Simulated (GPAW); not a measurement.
Runs of GPAW 26.7.0 on Sn. It takes space group Im-3m (No. 229, cubic). Conventional cell: a = 3.789 Å, b = 3.789 Å, c = 3.789 Å, α = 90.00°, β = 90.00°, γ = 90.00°. Around Sn (site symmetry m-3m) lie 8 Sn at 3.28 Å. This isn't the form of Sn at room conditions, which is tetragonal (white tin).

```tsv
task	level	potentials or basis	cell	smearing	optimizer	fmax	max steps	convergence	eigensolver	gap on the mesh (eV)	pressure (GPa)	relaxed volume (Å³/atom)
single point	LDA	the program's PAW data sets (release 1.2.1) made for this functional, pw	as given	gaussian 0.02 eV	-	-	-	-	-	none	(a)	-
relaxation of cell and atoms	PBEsol	PAW data sets generated in the run's folder for this functional, pw	relaxed	fermi-dirac 0.05 eV	BFGS	0.02 eV/Å	60	density=1e-05 forces=0.0001	-	none	0.0	25.85
relaxation of cell and atoms	PBEsol+D3	PAW data sets generated in the run's folder for this functional, pw	relaxed	fermi-dirac 0.05 eV	BFGS	0.02 eV/Å	60	density=1e-05 forces=0.0001	-	none	0.0	(b)
relaxation of cell and atoms	PBEsol+D4	PAW data sets generated in the run's folder for this functional, pw	relaxed	fermi-dirac 0.05 eV	BFGS	0.02 eV/Å	60	density=1e-05 forces=0.0001	-	none	0.0	25.14
relaxation of cell and atoms	BLYP	PAW data sets generated in the run's folder for this functional, pw	relaxed	fermi-dirac 0.05 eV	BFGS	0.02 eV/Å	60	density=1e-05 forces=0.0001	davidson	none	0.0	30.64
band structure	PBEsol	PAW data sets generated in the run's folder for this functional, pw	as given	fermi-dirac 0.05 eV	-	-	-	-	-	-	-2.4	-
relaxation of cell and atoms	LDA	the program's PAW data sets (release 1.2.1) made for this functional, pw	relaxed	fermi-dirac 0.05 eV	BFGS	0.02 eV/Å	60	density=1e-05 forces=0.0001	-	none	0.0	25.21
```

Alike in all rows: no spin polarisation; k mesh 10 × 10 × 10; cutoff (eV) 600.

**Question.** Estimate the missing entries.

**Answer.** (a) -3.6; (b) 25.27.

Caveats: the real-space grid changes only in steps as the cell moves (some runs); pairwise dispersion overbinds metals, which lowers pressure and volume (some runs).

A k mesh can miss the band edges, and the runs leave out spin-orbit coupling on Sn.

A gap of «none» marks a metal or a gap under the smearing width.

Not every run made on this cell is shown here.

Wall times: LDA single point, 9.7 s; PBEsol band structure, 17 s; PBEsol+D3 cell relaxation, 21 s; PBEsol cell relaxation, 21 s; PBEsol+D4 cell relaxation, 22 s; LDA cell relaxation, 27 s; BLYP cell relaxation, 30 s. They ran on one thread of various Arm Neoverse and Intel Xeon processors. The times give a sense of scale, and aren't a controlled comparison. The hosts were shared, so the times are rough.
